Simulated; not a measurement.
Wires are cut from relaxed bulk NbN (Fm-3m, 10.81 Å³/atom, gap on the mesh 0.00 eV); atoms and period are relaxed, and energies count from that bulk.

Method: DFT PBE, scalar-relativistic, plane waves, PAW.

Plane waves to 420 eV, a k mesh through Γ of 1×1×12 on the computed 18-atom cell and Gaussian smearing (0.05 eV); no spin polarisation.

Start ([001] wire, 18 host atoms a period):

```
CELL_PARAMETERS angstrom
13.40000 0.00000 0.00000
0.00000 13.70000 0.00000
0.00000 0.00000 4.42154
ATOMIC_POSITIONS crystal
Nb 0.50000 0.50000 0.00000
N 0.33502 0.50000 0.00000
N 0.66498 0.50000 0.00000
Nb 0.50000 0.33863 0.50000
Nb 0.50000 0.66137 0.50000
N 0.33502 0.33863 0.50000
N 0.33502 0.66137 0.50000
N 0.66498 0.33863 0.50000
N 0.66498 0.66137 0.50000
Nb 0.33502 0.50000 0.50000
Nb 0.66498 0.50000 0.50000
N 0.50000 0.50000 0.50000
Nb 0.33502 0.33863 0.00000
Nb 0.33502 0.66137 0.00000
Nb 0.66498 0.33863 0.00000
Nb 0.66498 0.66137 0.00000
N 0.50000 0.33863 0.00000
N 0.50000 0.66137 0.00000
```

Question: Give the relaxed structure and its energy.

Answer: The free energy falls by 320 meV/atom.

| Quantity | Value |
| --- | --- |
| excess energy (eV per host atom) | 0.500 |
| line energy (eV/Å) | 2.166 |
| period (Å) | 4.157 |
| gap on the mesh (eV) | 0 |

Relaxed structure:
```xyz
18
Lattice="13.4000 0.0000 0.0000 0.0000 13.7000 0.0000 0.0000 0.0000 4.1567" Properties=species:S:1:pos:R:3 pbc="T T T"
Nb    6.7000    6.8500    0.0000
N     3.7828    6.8500    0.0000
N     9.6172    6.8500    0.0000
Nb    6.7000    4.8344    2.0784
Nb    6.7000    8.8656    2.0784
N     4.4878    4.6337    2.0784
N     4.4878    9.0663    2.0784
N     8.9122    4.6337    2.0784
N     8.9122    9.0663    2.0784
Nb    4.4201    6.8500    2.0784
Nb    8.9799    6.8500    2.0784
N     6.7000    6.8500    2.0784
Nb    4.5992    4.8947    0.0000
Nb    4.5992    8.8053    0.0000
Nb    8.8008    4.8947    0.0000
Nb    8.8008    8.8053    0.0000
N     6.7000    4.4360    0.0000
N     6.7000    9.2640    0.0000
```

Each run keeps its start's symmetry and one magnetic start, so lower states can exist.

Time: 2.6 min on 4 threads of Intel(R) Xeon(R) 6975P-C (Granite Rapids) (shared host), peak memory 2.2 GiB.